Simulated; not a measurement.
Which YAML input does this script hand to the engine? (unnamed code's Python interface)

The script, `pdos.py`:
```python
'''Projected density of states of CdTe.'''

import dft as az
from ase import Atoms
import numpy as np

SETTINGS = {
    'kmesh': (6, 6, 4),
    'filling': 'fixed',
    'xc': 'PBEsol',
    'n_empty': 14,
}

atoms = Atoms(
    ['Cd', 'Cd', 'Te', 'Te'],
    scaled_positions=[
        [1 / 3, 2 / 3, 0.00036],
        [2 / 3, 1 / 3, 0.50036],
        [1 / 3, 2 / 3, 0.37464],
        [2 / 3, 1 / 3, 0.87464],
    ],
    cell=[
        [4.63327, 0.0, 0.0],
        [-2.31663, 4.01253, 0.0],
        [0.0, 0.0, 7.60243],
    ],
    pbc=True,
)
crystal = az.Crystal.from_ase(atoms)

job = (
    crystal.calculation()
    .kpoints(*SETTINGS['kmesh'])
    .occupations(SETTINGS['filling'])
    .functional(SETTINGS['xc'])
    .scf(extra_bands=SETTINGS['n_empty'])
    .density_of_states(projected=True, energy_step=0.05)
)
session = job.session()
planned = session.plan(threads=1)
done = planned.execute()
summary = done.report

dos = done.density_of_states()
energy = np.asarray(dos.energies_ev) - dos.fermi_ev
curves = {}
for site in done.projected_density_of_states().sites:
    for shell in site.shells:
        weight = sum(np.sum(curve.g_bin_mean_per_ev, axis=0) for curve in shell.curves)
        name = f'{site.species} {shell.label}'
        curves[name] = curves.get(name, 0) + weight

step = energy[1] - energy[0]
windows = [(-6, -3), (-3, 0), (0, 4)]
print('states by shell in windows of E - E_F (eV):', windows)
for name, g in curves.items():
    print(f'{name:8s}', ' '.join(f'{step * g[(energy >= a) & (energy < b)].sum():8.3f}' for a, b in windows))
filled = (energy < 0) & (energy > -6)
for name, g in curves.items():
    if g[filled].sum() * step > 0.5:
        print(f'centre of {name}: {np.average(energy[filled], weights=g[filled]):.2f} eV')
```

```console
$ python pdos.py
DeckWarning: basis.ecutwfc = 420 eV, auto-derived from the records' recommended cutoffs: set by Cd (normal level)
states by shell in windows of E - E_F (eV): [(-6, -3), (-3, 0), (0, 4)]
Cd 4S       0.003    0.000    0.005
Cd 5S       1.181    0.227    1.663
Cd 4P       0.001    0.014    0.001
Cd 4D       0.064    0.242    0.010
Te 5S       0.133    0.075    0.158
Te 5P       1.958    7.694    1.235
Te 4D       0.001    0.000    0.001
centre of Cd 5S: -3.58 eV
centre of Te 5P: -1.91 eV
```
(Warnings from the package without file and line.)

`input.yaml`:
```yaml
crystal:
  lattice:
    - [4.63327, 0.0, 0.0]
    - [-2.31663, 4.01253, 0.0]
    - [0.0, 0.0, 7.60243]
  atoms:
    - { symbol: Cd, position: [0.33333333333333337, 0.6666666666666666, 0.00036] }
    - { symbol: Cd, position: [0.6666666666666667, 0.3333333333333333, 0.50036] }
    - { symbol: Te, position: [0.33333333333333337, 0.6666666666666666, 0.37464] }
    - { symbol: Te, position: [0.6666666666666667, 0.3333333333333333, 0.87464] }
kpoints:
  mp_grid:
    grid: [6, 6, 4]
hamiltonian:
  xc: pbesol
scf:
  n_extra_bands: 14
  occupations:
    method: fixed
output:
  dos:
    de: 0.05
    projected: true
```

Notes:
- Semilocal gaps usually lie well under measured ones.
- The Fermi level of a run with fixed occupations marks the highest occupied state on its mesh, not mid-gap.
- The crystal has a gap of about 0.58 eV on the mesh; bins of finite width blur the band edges.
- The structure comes from a database of computed cells and needn't be a stable or known phase.
- Curves are summed over the cell's atoms. Only shells that the potentials hold have channels, so projections don't add up to the total, least of all where a shell is missing (p of most metals); heights and places of peaks move with the mesh.
- The density of states is complete only as far up as bands were computed.
- A band centre counts only the states inside the window taken.
- It ran for 10 s on 1 thread of Intel(R) Xeon(R) Processor @ 2.30GHz, with other jobs on the host, peak memory 0.59 GiB.
